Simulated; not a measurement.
Here is a calculation.

Contents of input.yaml:

```yaml
crystal:
  lattice:
    - [3.146767, 0.0, 0.0]
    - [0.0, 3.146767, 0.0]
    - [0.0, 0.0, 4.4577]
  atoms:
    - { symbol: Ta, position: [0.5, 0.5, 0.5] }
    - { symbol: Ta, position: [0.0, 0.0, 0.0] }
    - { symbol: "N", position: [0.5, 0.5, 0.0] }
    - { symbol: C, position: [0.0, 0.0, 0.5] }
kpoints:
  mp_grid: { grid: [8, 8, 6] }
scf:
  occupations: { method: fermi_dirac, width: 0.05 }
hamiltonian:
  xc: pbesol
  pseudopotentials: { kind: all_electron, lapw: { basis_error: 0.001 } }
output:
  forces: true
  stress: true
  eigenvalues: true
  populations: true
```

Potentials or basis: all-electron LAPW, scalar-relativistic.

Run with:

```bash
$ dft run input.yaml --threads 2 --pin off --max-ram 8192MiB --backend cpu --events-out ev --progress --plain --runs-dir out
```

(1) Predict the Loewdin charges.

(2) What does it give for the pressure?

(3) Predict the band gap on the k mesh.

Answers

(1) Ta +0.78, +0.81; N -0.69; C -0.78 e.

(2) -10.2 GPa.

(3) none (metal or under the smearing width).

Timing: the PBEsol single point behind this (4 atoms in its input) needed 52 s on 2 threads of AMD EPYC (Zen 3), with a peak memory of 0.74 GiB. The host was shared with other jobs. The program was a development build.
